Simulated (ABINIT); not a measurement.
TiPd:

```
Pd Ti
1.0
     3.18000    0.00000    0.00000
     0.00000    3.18000    0.00000
     0.00000    0.00000    3.18000
Pd Ti
1 1
Direct
  0.00000 0.00000 0.00000
  0.50000 0.50000 0.50000
```

Base run:

| Item | Value |
| --- | --- |
| Program | ABINIT 10.8.3 (patched build) |
| Functional | PBEsol |
| Potentials or basis | JTH PAW PBE v2.0 |
| Cutoff | 626 eV |
| k mesh | 8 × 8 × 8 |
| Occupations | fermi-dirac, width 0.05 eV |
| Spin | no spin polarisation |

Its results: band gap on the k mesh none (metal or under the smearing width); pressure -6.5 GPa.

Problem. The run is repeated on the same cell with these changes: functional from PBEsol to SOGGA. What comes out?

Solution. Band gap on the k mesh none (metal or under the smearing width); pressure -7.8 GPa.

Caveats: the PAW data sets were made with another functional, which shifts forces and pressure a little.

Wall times with 2 atoms in the input: PBEsol band structure, 90 s; SOGGA band structure, 1.8 min. They ran on one thread of Arm Neoverse V1. The times give a sense of scale, and aren't a controlled comparison. The hosts were shared, so the times are rough.
